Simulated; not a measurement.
All numbers below come from an electronic-structure code, DFT PBE, scalar-relativistic, plane waves, PAW. Cutoff 420 eV, Γ-centred meshes of about 0.25 Å⁻¹ or finer for metals and 0.3 Å⁻¹ for insulators (2π included), Gaussian smearing. No spin polarisation.

#1 is a structure of TiB2 on record, a cell as deposited in COD. #2 is the lowest cell that a search over 33 trial structures found without seeing #1, relaxed at this level.

#1.

```
Ti B
1.0
     3.02920    0.00000    0.00000
    -1.51460    2.62336    0.00000
     0.00000    0.00000    3.22840
Ti B
1 2
Direct
  0.00000 0.00000 0.00000
  0.33333 0.66667 0.50000
  0.66667 0.33333 0.50000
```

#2.

```
Ti B
1.0
     3.03174    0.00000    0.00000
    -1.51587    2.62556    0.00000
     0.00000    0.00000    3.22443
Ti B
1 2
Direct
  0.00000 0.00000 0.00000
  0.33333 0.66667 0.50000
  0.66667 0.33333 0.50000
```

Question: Relax #1 in the same way. Is it the structure of #2, and which is lower?

Answer: #1 relaxes into the same structure; its volume changes by 0.0 % to 8.56 Å³/atom. The two are level, and the search found it.

Some structure types and database cells were kept out of the candidates from the start, so a known form may be missing.

Timing: 3 of the runs behind this (PBE cell relaxation; inputs of 3 atoms) needed 13 s of wall time each, on one thread of Arm Neoverse V1. Launch command: `dft run input.yaml --threads 1 --pin off --max-ram 2560MiB --backend cpu --events-out ev --progress --plain --runs-dir out`. The hosts were shared with other jobs. The program was a development build.
